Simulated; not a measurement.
TiAs:

```xyz
4
Lattice="3.6802 0.0000 0.0000 -1.8401 3.1871 0.0000 0.0000 0.0000 6.0237" Properties=species:S:1:pos:R:3 pbc="T T T"
As    0.0000    2.1248    1.5059
As    1.8401    1.0624    4.5178
Ti    0.0000    0.0000    0.0000
Ti    0.0000    0.0000    3.0118
```

The cell is a database's computed one.

```yaml
Program: an electronic-structure code
Task: relaxation of cell and atoms
Functional: PBEsol
Dispersion: D3(BJ)
Potentials_or_basis: built-in PAW
Cutoff: "420 eV (not typed: the program's choice for these potentials)"
k_mesh: 8 × 8 × 5
Occupations: fermi-dirac, width 0.05 eV
Spin: no spin polarisation
```

At the start: volume 17.66 Å³/atom.

**Question.** How do energy, volume and symmetry change on relaxing?

**Answer.** It ends after 5 steps and the volume is 16.38 Å³/atom (-7.3 %); space group P6_3/mmc (No. 194, to 0.05 Å).

Step by step:
```csv
step,energy change (eV),largest force (eV/Å),volume (Å³)
1,0.0000,0.0000,70.65
2,-0.1316,0.0000,64.13
3,-0.1547,0.0000,65.69
4,-0.1551,0.0000,65.51
5,-0.1544,0.0000,65.51
```

Final structure:
```
As Ti
1.0
     3.52149    0.00000    0.00000
    -1.76075    3.04970    0.00000
     0.00000    0.00000    6.10021
As Ti
2 2
Direct
  0.33333 0.66667 0.25000
  0.66667 0.33333 0.75000
  0.00000 0.00000 0.00000
  0.00000 0.00000 0.50000
```

Caveat: the plane-wave basis is chosen anew once the cell has moved, so the energies of steps on either side of that aren't comparable; pairwise dispersion overbinds metals, which lowers pressure and volume; the PAW data sets come from PBE, with cores solved anew for the run's functional, which leaves a small shift of forces and pressure.

Time and hardware: a run of the PBEsol+D3(BJ) cell relaxation behind this (4 atoms in its input) took 14 s (wall time) on one thread of Intel Xeon at 2.3 GHz, with a peak memory of 0.42 GiB. The command was `dft run input.yaml --threads 1 --pin off --max-ram 3584MiB --backend cpu --events-out ev --progress --plain --runs-dir out`. The host was shared, so the time is rough. The program was a development build.
